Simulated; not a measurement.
The system is TiNi.

```
Ni Ti
1.0
     2.73580    0.00000    0.00000
     0.00000    2.73580    0.00000
     0.00000    0.00000    3.58141
Ni Ti
1 1
Direct
  0.00000 0.00000 0.00000
  0.50000 0.50000 0.50000
```

The cell comes from a database or a generator and needn't be the stable form of this composition.

Program: an electronic-structure code. Alike in all runs: task band structure; potentials or basis all-electron LAPW, scalar-relativistic; spin collinear, ferromagnetic start; cell as given; k mesh 10 × 10 × 8; smearing fermi-dirac 0.05 eV; basis error allowed 0.001 eV/atom.

Q: Order these runs on this cell by their pressure, lowest first.
A. level PBEsol; cutoff (eV) 269
B. level LDA; cutoff (eV) 268
C. level r2SCAN; cutoff (eV) 269

A: B (-11.9 GPa), A (-6.3 GPa), C (-2.7 GPa).

Caveats: the starting moments weren't kept (some runs).

Cost: 3 timed runs behind this (inputs of 2 atoms) took 30 to 51 s of wall time each, on 2 threads of Arm Neoverse V1. The hosts were shared, and the program was a development build.
